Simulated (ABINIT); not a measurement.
Crystal: SiC (Moissanite 3C).

```
CELL_PARAMETERS angstrom
0.00000 2.17900 2.17900
2.17900 0.00000 2.17900
2.17900 2.17900 0.00000
ATOMIC_POSITIONS crystal
Si 0.00000 0.00000 0.00000
C 0.75000 0.75000 0.75000
```

Base run:

| Quantity | Value |
| --- | --- |
| Program | ABINIT 10.8.3 (patched build) |
| Functional | PBE0 |
| Potentials or basis | SG15 NC PBE v1.2 |
| Cutoff | 816 eV |
| k mesh | 8 × 8 × 8 |
| Occupations | fixed |
| Spin | no spin polarisation |

Its results: band gap on the k mesh 2.96 eV, indirect (least direct gap 6.44 eV).

Task: The run is repeated on the same cell with these changes: functional from PBE0 to PBE. What comes out?

Result: Band gap on the k mesh 1.38 eV, indirect (least direct gap 4.53 eV).

PBE0 gives the wider gap, since exact exchange removes part of the self-interaction.

A k mesh can miss the band edges.

Wall times with 2 atoms in the input: PBE single point, 1.8 s; PBE0 single point, 21 min. They ran on 8 MPI ranks of AMD EPYC 7R43 (Zen 3). This isn't a like-for-like benchmark. The hosts were shared with other jobs.
